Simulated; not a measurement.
Choice of functional: MgSe

```yaml
crystal:
  lattice:
    - [0.00000, 2.73372, 2.73372]
    - [2.73372, 0.00000, 2.73372]
    - [2.73372, 2.73372, 0.00000]
  atoms:
    - { symbol: Mg, position: [0.00000, 0.00000, 0.00000] }
    - { symbol: Se, position: [0.50000, 0.50000, 0.50000] }
```

Atom numbers follow the list: Mg1, Se2.

Structure from Materials Project entry mp-10760 (possibly hypothetical), not relaxed further.

One fixed cell is solved with several functionals by all-electron LAPW, scalar-relativistically. A positive pressure means that the functional wants a larger cell.

Settings: a Γ-centred 10×10×10 k mesh, Fermi–Dirac smearing of 0.01 eV, basis error target 1 meV/atom, no spin polarisation.

| setting | P (GPa) | gap over the k mesh and a high-symmetry path (eV) | lowest level at Γ above −25 eV, from the valence-band top or, without a gap, the Fermi level (eV) |
| --- | --- | --- | --- |
| r²SCAN | 0.15 | 2.48 | -13.33 |
| LDA | -2.64 | 1.65 | -12.95 |
| PBEsol | -0.63 | 1.76 | -12.92 |
| PBE | 1.41 | 1.80 | -12.90 |

Cost: 4 timed runs behind this (inputs of 2 atoms) took 7.4 to 12 s of wall time each, on one thread (processor not recorded). The program was a development build.
